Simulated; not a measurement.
# WS$_{2}$: Re on a W site

The calculation used DFT PBE+D3(BJ), scalar-relativistic, plane waves, PAW. Settings: 420 eV cutoff, 2×2×2 k-mesh, Gaussian smearing of 0.01 eV, collinear spin.

Host crystal, relaxed:

```xyz
6
Lattice="3.1541 0.0000 0.0000 -1.5770 2.7315 0.0000 0.0000 0.0000 12.1448" Properties=species:S:1:pos:R:3 pbc="T T T"
W     0.0000    1.8210    9.1086
W     1.5770    0.9105    3.0362
S     0.0000    1.8210    1.4615
S     1.5770    0.9105    7.5340
S     0.0000    1.8210    4.6109
S     1.5770    0.9105   10.6833
```

Supercell of 42 atoms, rows in host cell vectors: 2 -1 0; -3 -2 0; 0 0 -1. Atoms relax at the host's cell, keeping the symmetry that the supercell leaves at the site. The cell is small, so energies carry finite-size errors of tenths of an eV. The host's Kohn–Sham gap is 0.88 eV. Atoms are taken from and returned to the elements' standard states. Charged cells are corrected for image charges with the computed static dielectric tensor (mean 11.7) and aligned with the host's potential at far atoms (alignment terms reach 0.21 eV; the program doubts the alignment in some charges, where it is up to 0.21 eV). No band-filling term is added, and the Fermi level counts from the host's valence band top.

Spin-orbit coupling is left out, which matters for the bands and energies of heavy elements. Starting moments were lost in some runs.

Defect: Re on a W site set at (0.333, 0.667, 0.750) of the host cell. Before relaxation its nearest neighbours are 6 S at 2.41 Å.

```tsv
charge	E_f at the valence band top (eV)	over the neutral state (eV)	moment (μB)	largest move (Å)	atoms near the site
+1	1.16	-0.73	0.00	0.02	6 S at 2.39 Å
0	1.89	0.00	0.23	0.02	6 S at 2.39 Å
-1	2.94	1.05	0.50	0.03	6 S at 2.40 Å
```

Among the charges computed the stable one is +1 at the valence band top, changing to 0 at 0.73 eV. In charge -1 the extra carrier would gain by moving to a band edge of the host, so it isn't bound in the gap. In charge 0, -1 the cell has partly filled bands: a level of the defect may be part filled, the carrier may sit in the host's bands, or levels may cross between the k points, so transitions that involve it are doubtful. Fractional moments come from partly filled bands of the small cell.

Wall-clock times with 42 atoms in the input, where recorded: PBE+D3(BJ) single point, 20 s; PBE+D3(BJ) relaxation (3 runs), 2.9 to 3.6 min each. They ran on 4 threads of Arm Neoverse V1. Launch command: `dft run input.yaml --threads 4 --pin off --max-ram 6144MiB --backend cpu --events-out ev --progress --plain --runs-dir out`. This isn't a like-for-like benchmark. The machines were shared with other jobs. The program was a development build.
